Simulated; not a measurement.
The system is TiSe.

```
CELL_PARAMETERS angstrom
4.17836 0.00000 0.00000
0.00000 4.17836 0.00000
0.00000 0.00000 5.98442
ATOMIC_POSITIONS crystal
Se 0.00000 0.50000 0.76056
Se 0.50000 0.00000 0.23944
Ti 0.00000 0.00000 0.00000
Ti 0.50000 0.50000 0.00000
```

The cell comes from a database or a generator and needn't be the stable form of this composition.

Base run:

```yaml
Program: an electronic-structure code
Functional: r2SCAN
Potentials_or_basis: all-electron LAPW, scalar-relativistic
Cutoff: 250 eV (chosen from the basis error)
Basis_error_allowed: 0.002 eV/atom
k_mesh: 7 × 7 × 5
Occupations: fermi-dirac, width 0.05 eV
Spin: no spin polarisation
```

Its results: pressure -1.2 GPa; largest force 0.136 eV/Å.

After a change of settings the same cell gave: pressure -4.9 GPa; largest force 0.629 eV/Å. Which change was it?
A. functional from r2SCAN to PBEsol; potentials or basis from all-electron LAPW, scalar-relativistic to all-electron PAW datasets made for the crystal
B. functional from r2SCAN to LDA
C. functional from r2SCAN to PBEsol

B.

The runs don't all hold the same shells in valence.

Cost: 4 timed runs behind this (inputs of 4 atoms) needed 9.6 to 21 s of wall time each, on 2 threads of Arm Neoverse V2. Of these: PBEsol band structure, 18 s; LDA band structure, 19 s; r2SCAN band structure, 21 s. This isn't a like-for-like benchmark. The hosts were shared with other jobs. The program was a development build.
